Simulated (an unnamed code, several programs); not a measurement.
BaAlSiH (P3m1) from a database structure, relaxed with PBE in the unnamed code (plane waves, PAW): space group P3m1 (No. 156), trigonal; conventional cell a = 4.331 Å, c = 5.211 Å, 21.16 Å³ an atom. Ba is surrounded by 3 H at 2.59 Å and 6 Si at 3.46–3.77 Å; Al is surrounded by 1 H at 1.74 Å and 3 Si at 2.53 Å; Si is surrounded by 3 Al at 2.53 Å and 6 Ba at 3.46–3.77 Å; H is surrounded by 1 Al at 1.74 Å and 3 Ba at 2.59 Å. The cell was then scaled with its shape and fractional coordinates held, which makes it stiffer than a relaxed compression. Spin-unpolarised throughout; all numbers are computed.

```csv
V (Å³/atom),E (meV/atom)
19.892,14.29
21.161,0.00
21.796,3.04
22.431,11.58
```

Question: Pass a cubic E = c₀ + c₁u + c₂u² + c₃u³, with u = V − 21.320 Å³, through these points.

Answer: c₀ = 0.19, c₁ = +2.450, c₂ = 7.725, c₃ = -0.6336 (meV and Å³).

Question: Where is the minimum, and what bulk modulus follows?

Answer: dE/du = 0 at u = -0.156, so V₀ = 21.16 Å³. B = V₀ d²E/dV² = 21.16 × (2c₂ + 6c₃u) = 21.16 × 16.041 = 340 meV/Å³, and 1 meV/Å³ is 0.16022 GPa: 54 GPa. A third-order Birch-Murnaghan fit to all five points gives 21.16 Å³ and 54 GPa.

Question: Predict the energy and the pressure at the withheld volume, 20.527 Å³.

Answer: With u = -0.793: E ≈ 3.42 meV and P = −dE/dV ≈ +1.76 GPa. The run gives 3.39 meV and, from its stress, +1.75 GPa.

Cost: 5 of the runs behind this (PBE single point; inputs of 4 atoms) took 2 to 2.3 s of wall time each (median 2.2 s), on 2 threads of Arm Neoverse V1. Launch command: `dft run input.yaml --threads 2 --pin off --max-ram 2764MiB --backend cpu --events-out ev --progress --plain --runs-dir out`. The hosts were shared with other jobs. The unnamed code was a development build.
